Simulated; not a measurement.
**SCF log, Cr$_{3}$Ga**

The cell (8 atoms) is Cr$_{3}$Ga as a measured crystal structure (space group Pm-3n). Source: COD entry 1524415, which need not be the ambient phase.

Computed with an electronic-structure code, DFT, PBE, PAW, plane waves, scalar-relativistic.

The input:

```yaml
crystal:
  lattice:
    - [4.652, 0.0, 0.0]
    - [0.0, 4.652, 0.0]
    - [0.0, 0.0, 4.652]
  atoms:
    - { symbol: Cr, position: [0.25, 0.0, 0.5], spin: 3.0, spin_axis: [3.0, 0.0, 0.0] }
    - { symbol: Cr, position: [0.5, 0.75, 0.0], spin: 3.0, spin_axis: [0.002, 3.0, 0.0] }
    - { symbol: Cr, position: [0.75, 0.0, 0.5], spin: 3.0, spin_axis: [-3.0, 0.005, 0.0] }
    - { symbol: Cr, position: [0.5, 0.25, 0.0], spin: 3.0, spin_axis: [0.002, 3.0, 0.0] }
    - { symbol: Cr, position: [0.0, 0.5, 0.75], spin: 3.0, spin_axis: [-0.007, -3.0, 0.0] }
    - { symbol: Cr, position: [0.0, 0.5, 0.25], spin: 3.0, spin_axis: [-0.007, -3.0, 0.0] }
    - { symbol: Ga, position: [0.0, 0.0, 0.0] }
    - { symbol: Ga, position: [0.5, 0.5, 0.5] }
hamiltonian:
  xc: pbe
  pseudopotentials: { kind: paw }
  noncollinear_xc: multicollinear
basis:
  ecutwfc: 420
kpoints:
  mp_grid: { grid: [3, 3, 3] }
scf:
  occupations: { method: fermi_dirac, width: 0.1 }
  lower_state_search: "off"
  max_iter: 150
output:
  forces: true
  stress: true
  write_density: true
  write_potential: true
  elf: true
  volumetric_format: npy
magnetization:
  noncollinear: true
```

The run was started with:
```sh
dft run input.yaml --threads 4 --pin off --max-ram 9216MiB --backend cpu --events-out ev --progress --plain --runs-dir out
```

Program output, abridged:

```
Pseudopotentials: kind: paw
Pseudopotential: Cr, paw, valence charge 14, recommended cutoff 420 eV (normal), Cr.paw
Pseudopotential: Ga, paw, valence charge 13, recommended cutoff 420 eV (normal), Ga.paw
Functional definition: PBE
Crystal: 8 atoms, lattice volume = 100.674 Å³
Basis set: ecut = 420 eV, 1935 PW (Γ), exchange–correlation on 64×64×64 points (8 copies of the dense FFT grid, shifted against one another)
Bands: 132, of which v1, the nominal top of the filled ones, is band 110 counted from 1 (109 counted from 0)
Symmetry: 4 space group operations + 4 with time reversal
Moments: of one size on atoms that these operations exchange, one fixing the others by the rotation that the starting moments gave each, and all in one plane where the starting moments lie in one or along one axis (crystal.symmetry.detect: false holds none)
k-points: 8 of 27 (time reversal used)
Non-local potential: Cr, projectors of the file, l = 0: 3, l = 1: 2, l = 2: 3, l = 3: 1
Non-local potential: Ga, projectors of the file, l = 0: 2, l = 1: 2, l = 2: 3, l = 3: 1
Initial density: superposition of atomic densities (chi_scale 0.1, normalization cell)
Starting moments: Σ|m| = 18 μB on 6 of 8 sites
Initial wavefunctions: pseudopotential atomic-orbital guess
Functional: x = pbe(κ = 0.804, μ = 0.2195149727645171), c = pbe(β = 0.06672455060314922)
SCF iter   1: F=—  HF=-27837.911958 eV  |F-HF|=—  |Δ(HF+E_count)|=         —  Δρ=2.38e-1  dr2=3.76e1  dr2_m=1.83e1  ethr=3.10e-3  |M|=3.23e-3 ∫|m|=9.07e0 μB  |m|>n=0.0e0 m-floor=0.0e0 τ_xc=4.3e-2 mc-row=0.0e0  β_m=0.30  ⟨swp⟩=5.8  Hψ=3528  notcnv=0
preconditioner: auto → Kerker (q_TF=auto, 2.769 Å⁻¹)  [metal: Δε(μ)=0.045 eV  Ē_g=8.797 eV  σ=0.100 eV  W_gap=0.11  n_scr=32 (ndim 8)  ℏωp=29.1 eV  f_vac=0.000  D(μ)=5.24/eV (n_scr^D=56)]
spin=Noncollinear: Kerker preconditioning applied to the charge; magnetization (m_x, m_y, m_z) channels mix plain (no charge-response kernel on spin).
SCF iter   2: F=—  HF=-27832.444043 eV  |F-HF|=—  |Δ(HF+E_count)|=    5.47e0  Δρ=1.61e-1  dr2=8.45e0  dr2_m=7.85e0  ethr=3.10e-3  |M|=3.33e-3 ∫|m|=9.33e0 μB  |m|>n=0.0e0 m-floor=0.0e0 τ_xc=5.5e-2 mc-row=0.0e0  β_m=0.30  ⟨swp⟩=3.0  Hψ=2340  notcnv=0
SCF iter   3: F=—  HF=-27831.389588 eV  |F-HF|=—  |Δ(HF+E_count)|=    1.05e0  Δρ=1.07e-1  dr2=4.44e-1  dr2_m=3.19e0  ethr=3.10e-3  |M|=2.71e-3 ∫|m|=9.64e0 μB  |m|>n=0.0e0 m-floor=0.0e0 τ_xc=6.8e-2 mc-row=0.0e0  β_m=0.30  ⟨swp⟩=3.0  Hψ=2047  notcnv=0
SCF iter   4: F=—  HF=-27831.675443 eV  |F-HF|=—  |Δ(HF+E_count)|=   2.86e-1  Δρ=1.01e-1  dr2=5.81e-1  dr2_m=2.83e0  ethr=4.04e-4  |M|=6.19e-3 ∫|m|=8.67e0 μB  |m|>n=0.0e0 m-floor=0.0e0 τ_xc=8.2e-2 mc-row=0.0e0  β_m=0.30  ⟨swp⟩=3.0  Hψ=2162  notcnv=0
SCF iter   5: F=—  HF=-27831.964940 eV  |F-HF|=—  |Δ(HF+E_count)|=   2.89e-1  Δρ=8.17e-2  dr2=6.25e-2  dr2_m=1.89e0  ethr=4.04e-4  |M|=1.67e-3 ∫|m|=8.18e0 μB  |m|>n=0.0e0 m-floor=0.0e0 τ_xc=8.7e-2 mc-row=0.0e0  β_m=0.30  ⟨swp⟩=3.2  Hψ=1567  notcnv=0
SCF iter   6: F=—  HF=-27832.139637 eV  |F-HF|=—  |Δ(HF+E_count)|=   1.75e-1  Δρ=6.77e-2  dr2=2.14e-2  dr2_m=1.27e0  ethr=5.68e-5  |M|=3.22e-3 ∫|m|=7.77e0 μB  |m|>n=0.0e0 m-floor=0.0e0 τ_xc=8.9e-2 mc-row=0.0e0  β_m=0.30  ⟨swp⟩=2.4  Hψ=2150  notcnv=0
SCF iter   7: F=—  HF=-27832.274244 eV  |F-HF|=—  |Δ(HF+E_count)|=   1.35e-1  Δρ=5.87e-2  dr2=4.36e-3  dr2_m=9.65e-1  ethr=1.95e-5  |M|=3.68e-3 ∫|m|=7.30e0 μB  |m|>n=0.0e0 m-floor=0.0e0 τ_xc=8.8e-2 mc-row=0.0e0  β_m=0.30  ⟨swp⟩=2.9  Hψ=2135  notcnv=0
SCF iter   8: F=—  HF=-27832.380903 eV  |F-HF|=—  |Δ(HF+E_count)|=   1.07e-1  Δρ=5.15e-2  dr2=4.74e-3  dr2_m=7.43e-1  ethr=3.97e-6  |M|=7.07e-3 ∫|m|=6.87e0 μB  |m|>n=0.0e0 m-floor=0.0e0 τ_xc=8.5e-2 mc-row=0.0e0  β_m=0.30  ⟨swp⟩=3.0  Hψ=2127  notcnv=0
SCF iter   9: F=—  HF=-27832.467764 eV  |F-HF|=—  |Δ(HF+E_count)|=   8.69e-2  Δρ=4.55e-2  dr2=3.58e-3  dr2_m=5.82e-1  ethr=3.97e-6  |M|=1.05e-3 ∫|m|=6.48e0 μB  |m|>n=0.0e0 m-floor=0.0e0 τ_xc=8.1e-2 mc-row=0.0e0  β_m=0.30  ⟨swp⟩=2.6  Hψ=1914  notcnv=0
SCF iter  10: F=—  HF=-27832.537571 eV  |F-HF|=—  |Δ(HF+E_count)|=   6.98e-2  Δρ=4.04e-2  dr2=2.86e-3  dr2_m=4.61e-1  ethr=3.25e-6  |M|=1.62e-3 ∫|m|=6.12e0 μB  |m|>n=0.0e0 m-floor=0.0e0 τ_xc=7.6e-2 mc-row=0.0e0  β_m=0.30  ⟨swp⟩=3.0  Hψ=1841  notcnv=0
Mixer restart at iter 10: flushing history
[... 11 iterations left out ...]
SCF iter  22: F=—  HF=-27832.922180 eV  |F-HF|=—  |Δ(HF+E_count)|=   8.99e-4  Δρ=2.48e-3  dr2=8.03e-3  dr2_m=2.89e-5  ethr=3.24e-7  |M|=6.91e-4 ∫|m|=3.08e-2 μB  |m|>n=0.0e0 m-floor=0.0e0 τ_xc=1.4e-5 mc-row=0.0e0  β_m=0.59  ⟨swp⟩=3.2  Hψ=2383  notcnv=0  recentre
SCF iter  23: F=—  HF=-27832.921760 eV  |F-HF|=—  |Δ(HF+E_count)|=   4.20e-4  Δρ=5.64e-4  dr2=6.28e-4  dr2_m=1.25e-5  ethr=3.24e-7  |M|=9.73e-4 ∫|m|=7.30e-2 μB  |m|>n=0.0e0 m-floor=0.0e0 τ_xc=2.4e-5 mc-row=0.0e0  β_m=0.66  ⟨swp⟩=2.8  Hψ=2054  notcnv=0
SCF iter  24: F=—  HF=-27832.921800 eV  |F-HF|=—  |Δ(HF+E_count)|=   3.99e-5  Δρ=2.91e-4  dr2=1.32e-4  dr2_m=2.32e-6  ethr=3.24e-7  |M|=8.68e-4 ∫|m|=6.82e-3 μB  |m|>n=0.0e0 m-floor=0.0e0 τ_xc=1.7e-6 mc-row=0.0e0  β_m=0.65  ⟨swp⟩=2.5  Hψ=1485  notcnv=0
SCF iter  25: F=—  HF=-27832.921824 eV  |F-HF|=—  |Δ(HF+E_count)|=   2.42e-5  Δρ=4.10e-4  dr2=2.57e-4  dr2_m=1.55e-6  ethr=1.20e-7  |M|=6.33e-4 ∫|m|=1.34e-2 μB  |m|>n=0.0e0 m-floor=0.0e0 τ_xc=1.1e-6 mc-row=0.0e0  β_m=0.46  ⟨swp⟩=2.0  Hψ=1367  notcnv=0
SCF iter  26: F=—  HF=-27832.921809 eV  |F-HF|=—  |Δ(HF+E_count)|=   1.54e-5  Δρ=2.53e-4  dr2=8.96e-5  dr2_m=2.45e-6  ethr=1.20e-7  |M|=1.30e-3 ∫|m|=1.50e-2 μB  |m|>n=0.0e0 m-floor=0.0e0 τ_xc=2.4e-6 mc-row=0.0e0  β_m=0.38  ⟨swp⟩=2.0  Hψ=1300  notcnv=0
SCF iter  27: F=—  HF=-27832.921867 eV  |F-HF|=—  |Δ(HF+E_count)|=   5.84e-5  Δρ=5.66e-5  dr2=2.39e-6  dr2_m=9.99e-7  ethr=8.14e-8  |M|=8.82e-4 ∫|m|=3.49e-3 μB  |m|>n=0.0e0 m-floor=0.0e0 τ_xc=6.1e-7 mc-row=0.0e0  β_m=0.65  ⟨swp⟩=2.0  Hψ=1348  notcnv=0
SCF iter  28: F=—  HF=-27832.921869 eV  |F-HF|=—  |Δ(HF+E_count)|=   2.23e-6  Δρ=3.04e-5  dr2=1.13e-6  dr2_m=1.47e-7  ethr=2.17e-9  |M|=5.63e-4 ∫|m|=2.98e-3 μB  |m|>n=0.0e0 m-floor=0.0e0 τ_xc=8.5e-8 mc-row=0.0e0  β_m=0.65  ⟨swp⟩=2.5  Hψ=1948  notcnv=0
SCF iter  29: F=—  HF=-27832.921870 eV  |F-HF|=—  |Δ(HF+E_count)|=   2.41e-7  Δρ=3.01e-5  dr2=1.31e-6  dr2_m=2.79e-8  ethr=1.03e-9  |M|=2.98e-4 ∫|m|=2.44e-3 μB  |m|>n=0.0e0 m-floor=0.0e0 τ_xc=2.4e-8 mc-row=0.0e0  β_m=0.56  ⟨swp⟩=3.0  Hψ=2357  notcnv=0
SCF iter  30: F=—  HF=-27832.921870 eV  |F-HF|=—  |Δ(HF+E_count)|=   3.38e-8  Δρ=1.10e-5  dr2=1.25e-7  dr2_m=1.60e-8  ethr=1.03e-9  |M|=2.40e-4 ∫|m|=1.67e-3 μB  |m|>n=0.0e0 m-floor=0.0e0 τ_xc=1.0e-8 mc-row=0.0e0  β_m=0.77  ⟨swp⟩=2.0  Hψ=1228  notcnv=0
SCF iter  31: F=—  HF=-27832.921870 eV  |F-HF|=—  |Δ(HF+E_count)|=   2.69e-8  Δρ=1.92e-5  dr2=5.22e-7  dr2_m=6.07e-9  ethr=9.09e-11  |M|=1.38e-4 ∫|m|=7.71e-4 μB  |m|>n=0.0e0 m-floor=0.0e0 τ_xc=2.9e-9 mc-row=0.0e0  β_m=0.57  ⟨swp⟩=10.1  Hψ=5734  notcnv=0  recentre
iter 32 did not close the SCF: its close was put off for a magnetic moment that had not settled (scf_convergence_deferred on its scf_iter line)
SCF iter  32: F=-27832.921869 eV  HF=-27832.921870 eV  |F-HF|=5.48e-8  |Δ(HF+E_count)|=   1.83e-8  Δρ=6.62e-6  dr2=5.60e-8  dr2_m=5.56e-9  ethr=9.09e-11  |M|=1.33e-4 ∫|m|=7.88e-4 μB  |m|>n=0.0e0 m-floor=0.0e0 τ_xc=1.4e-9 mc-row=0.0e0  β_m=0.51  ⟨swp⟩=5.0  Hψ=5436  notcnv=0
iter 33 did not close the SCF: its close was put off for a magnetic moment that had not settled (scf_convergence_deferred on its scf_iter line)
SCF iter  33: F=-27832.921870 eV  HF=-27832.921870 eV  |F-HF|=2.54e-9  |Δ(HF+E_count)|=   1.78e-9  Δρ=2.03e-6  dr2=2.66e-9  dr2_m=1.42e-9  ethr=5.10e-11  |M|=4.70e-5 ∫|m|=3.42e-4 μB  |m|>n=0.0e0 m-floor=0.0e0 τ_xc=2.7e-10 mc-row=0.0e0  β_m=0.55  ⟨swp⟩=4.8  Hψ=5483  notcnv=0
iter 34 did not close the SCF: its close was put off for a magnetic moment that had not settled (scf_convergence_deferred on its scf_iter line)
SCF iter  34: F=-27832.921870 eV  HF=-27832.921870 eV  |F-HF|=3.13e-9  |Δ(HF+E_count)|=  5.75e-10  Δρ=1.54e-6  dr2=3.20e-9  dr2_m=6.78e-10  ethr=2.42e-12  |M|=2.01e-5 ∫|m|=3.35e-4 μB  |m|>n=0.0e0 m-floor=0.0e0 τ_xc=2.0e-10 mc-row=0.0e0  β_m=0.58  ⟨swp⟩=4.1  Hψ=5158  notcnv=0
iter 35 did not close the SCF: its close was put off for a magnetic moment that had not settled (scf_convergence_deferred on its scf_iter line)
SCF iter  35: F=-27832.921870 eV  HF=-27832.921870 eV  |F-HF|=1.78e-8  |Δ(HF+E_count)|=  8.69e-10  Δρ=3.42e-6  dr2=1.82e-8  dr2_m=3.72e-10  ethr=2.42e-12  |M|=8.74e-6 ∫|m|=3.11e-4 μB  |m|>n=0.0e0 m-floor=0.0e0 τ_xc=1.4e-10 mc-row=0.0e0  β_m=0.43  ⟨swp⟩=4.1  Hψ=4946  notcnv=0  recentre
iter 36 did not close the SCF: its close was put off for a magnetic moment that had not settled (scf_convergence_deferred on its scf_iter line)
SCF iter  36: F=-27832.921870 eV  HF=-27832.921870 eV  |F-HF|=3.46e-10  |Δ(HF+E_count)|=  5.35e-10  Δρ=8.96e-7  dr2=4.33e-10  dr2_m=2.09e-10  ethr=2.42e-12  |M|=1.69e-6 ∫|m|=2.60e-4 μB  |m|>n=0.0e0 m-floor=0.0e0 τ_xc=7.2e-11 mc-row=0.0e0  β_m=0.62  ⟨swp⟩=4.1  Hψ=4802  notcnv=0
iter 37 did not close the SCF: its close was put off for a magnetic moment that had not settled (scf_convergence_deferred on its scf_iter line)
SCF iter  37: F=-27832.921870 eV  HF=-27832.921870 eV  |F-HF|=2.26e-10  |Δ(HF+E_count)|=  1.49e-10  Δρ=7.49e-7  dr2=2.85e-10  dr2_m=1.38e-10  ethr=1.00e-12  |M|=1.87e-6 ∫|m|=2.05e-4 μB  |m|>n=0.0e0 m-floor=0.0e0 τ_xc=3.6e-11 mc-row=0.0e0  β_m=0.81  ⟨swp⟩=4.0  Hψ=4475  notcnv=0
SCF iter  38: F=-27832.921870 eV  HF=-27832.921870 eV  |F-HF|=6.55e-11  |Δ(HF+E_count)|=  1.09e-10  Δρ=4.58e-7  dr2=9.31e-11  dr2_m=5.01e-11  ethr=1.00e-12  |M|=1.77e-6 ∫|m|=1.71e-4 μB  |m|>n=0.0e0 m-floor=0.0e0 τ_xc=1.4e-11 mc-row=0.0e0  ⟨swp⟩=3.9  Hψ=4415  notcnv=0
WARN: the starting moments were not kept: the SCF closed with an absolute magnetisation of 1.7e-4 μB, where they sum to 18 μB in size (6 sites). That is at most 0.1 of that sum. Measured as dr2_m measures the in/out step, that magnetisation stands 8.6e-9 eV from none, at or under the dr2_threshold of 1.0e-7 eV: it is no larger than a step whose dr2_m would equal this threshold. The system may hold no moment; this SCF shows only that its start led to no more than that. [...]
SCF 1 converged in 38 iterations: F = -27832.921870 eV  dr2 = 9.31e-11
  greatest PAW one-centre occupation: 1.000 electrons in one spin orbital (limit 2), on the Cr atom at site 0 (counted from 0), in its partial waves of l = 0
SCF converged after 38 iterations
Magnetization: |M| = 0.0000 μB,  M = (-0.0000, +0.0000, +0.0000) μB
Absolute magnetization: 0.0002 μB (∫|m|, with the PAW one-centre terms)
  site 0: m = (+0.0000, -0.0001, -0.0000) μB, |m| = 0.0001 μB  (R = 0.96 Å)
  site 1: m = (+0.0000, +0.0000, -0.0000) μB, |m| = 0.0000 μB  (R = 0.96 Å)
  site 2: m = (-0.0000, +0.0001, -0.0000) μB, |m| = 0.0001 μB  (R = 0.96 Å)
  site 3: m = (+0.0000, +0.0000, +0.0000) μB, |m| = 0.0000 μB  (R = 0.96 Å)
  site 4: m = (-0.0000, -0.0000, -0.0000) μB, |m| = 0.0000 μB  (R = 0.96 Å)
  site 5: m = (-0.0000, -0.0000, -0.0000) μB, |m| = 0.0000 μB  (R = 0.96 Å)
  site 6: m = (+0.0000, -0.0000, -0.0000) μB, |m| = 0.0000 μB  (R = 1.07 Å)
  site 7: m = (+0.0000, -0.0000, -0.0000) μB, |m| = 0.0000 μB  (R = 1.07 Å)
Free energy (F): -27832.921870 eV
Harris-Foulkes:  -27832.921870 eV  (|F-HF|=6.55e-11)
Internal energy: -27832.743015 eV  (E = F + TS)
E sigma→0 (E₀):  -27832.832442 eV
Entropy (-TS):   -0.178855 eV (-22.357 meV/atom)
Fermi energy:    17.080802 eV
--- Per-component energies (eV) ---
  E_band       = -930.099826
  E_kinetic    = 2292.947190
  E_local      = -10545.747043  (includes V_loc(G=0)·N_el)
  E_nonlocal   = 1318.842636
  E_hartree    = 4723.322009
  E_xc         = -979.467655
  E_vxc        = -1189.410215  (∫ρ·V_xc dr)
  E_paw        = -11144.268416  (= ΣΔE_a)
  E_vpaw       = -2253.379014  (= ΣTr[D̂ρ^β])
  E_aug_tail   = 0.001715  (compensation charges beyond the density's cutoff)
  E_ewald      = -13498.373451
  E_smearing   = -0.178855  (= −TS)
  E_closure    = 0.000000  (closes the sum)
  Σ components = -27832.921870   (vs F -27832.921870, Δ=0.00e0)
--- Forces (eV/Å), atoms counted from 1 ---
  atom   1  Cr     0.00000052     0.00000000     0.00000000
  atom   2  Cr    -0.00000020     0.00000024     0.00000000
  atom   3  Cr    -0.00000052     0.00000000     0.00000000
  atom   4  Cr    -0.00000020    -0.00000024     0.00000000
  atom   5  Cr     0.00000019     0.00000000     0.00000028
  atom   6  Cr     0.00000019     0.00000000    -0.00000028
  atom   7  Ga     0.00000041     0.00000000     0.00000000
  atom   8  Ga    -0.00000041     0.00000000     0.00000000
  max |Σ_I F_I| component: 1.27e-8 eV/Å
--- Stress (GPa, compression-positive) ---
       -8.177384       0.000000       0.000000
        0.000000      -8.177380       0.000000
        0.000000       0.000000      -8.177378
  P = ⅓ Tr σ = -8.1774 GPa (-81.774 kbar)
--- Band table (eV; the first three rows and the last of 8) ---
k-point 0: bands = ["-54.6788", "-54.6788", "-54.6311", "-54.6311", "-54.6311", "-54.6311", "-54.4800", "-54.4800", "-54.4800", "-54.4800", "-54.4800", "-54.4800", "-26.5590", "-26.5590", "-26.5590", "-26.5590", "-26.4748", "-26.4748", "-26.0485", "-26.0485", "-26.0485", "-26.0485", "-26.0485", "-26.0485", "-25.8495", "-25.8495", "-25.8494", "-25.8494", "-25.8494", "-25.8494", "-25.8452", "-25.8452", "-25.8452", "-25.8452", "-25.8452", "-25.8452", "-25.7905", "-25.7905", "-25.7905", "-25.7905", "-25.7905", "-25.7905", "-25.5052", "-25.5052", "-25.5052", "-25.5052", [...]
k-point 1: bands = ["-54.6617", "-54.6617", "-54.6402", "-54.6401", "-54.5989", "-54.5989", "-54.5211", "-54.5211", "-54.4800", "-54.4800", "-54.4800", "-54.4800", "-26.5493", "-26.5493", "-26.5267", "-26.5267", "-26.2774", "-26.2774", "-26.0424", "-26.0424", "-26.0424", "-26.0424", "-25.9932", "-25.9932", "-25.8938", "-25.8938", "-25.8824", "-25.8824", "-25.8824", "-25.8824", "-25.8347", "-25.8347", "-25.8107", "-25.8107", "-25.8107", "-25.8107", "-25.8053", "-25.8052", "-25.7979", "-25.7979", "-25.7979", "-25.7979", "-25.7682", "-25.7682", "-25.5057", "-25.5057", [...]
k-point 2: bands = ["-54.6617", "-54.6617", "-54.6402", "-54.6401", "-54.5989", "-54.5989", "-54.5211", "-54.5211", "-54.4800", "-54.4800", "-54.4800", "-54.4800", "-26.5493", "-26.5493", "-26.5267", "-26.5267", "-26.2774", "-26.2774", "-26.0424", "-26.0424", "-26.0424", "-26.0424", "-25.9932", "-25.9932", "-25.8938", "-25.8938", "-25.8824", "-25.8824", "-25.8824", "-25.8824", "-25.8347", "-25.8347", "-25.8107", "-25.8107", "-25.8107", "-25.8107", "-25.8053", "-25.8053", "-25.7979", "-25.7979", "-25.7979", "-25.7979", "-25.7682", "-25.7682", "-25.5057", "-25.5057", [...]
k-point 7: bands = ["-54.6176", "-54.6176", "-54.6001", "-54.6001", "-54.6001", "-54.6001", "-54.5237", "-54.5237", "-54.5237", "-54.5237", "-54.5182", "-54.5182", "-26.3025", "-26.3025", "-26.3025", "-26.3025", "-26.2718", "-26.2718", "-26.0037", "-26.0037", "-25.9821", "-25.9821", "-25.9652", "-25.9652", "-25.9652", "-25.9652", "-25.8795", "-25.8795", "-25.8595", "-25.8595", "-25.8595", "-25.8595", "-25.8548", "-25.8548", "-25.8192", "-25.8192", "-25.8192", "-25.8192", "-25.8018", "-25.8018", "-25.8018", "-25.8018", "-25.7633", "-25.7633", "-25.7550", "-25.7550", [...]
```

The program warns that the starting moments weren't kept.

The run took 48 s on 4 threads of Arm Neoverse V1 (shared host), peak memory 0.92 GiB.
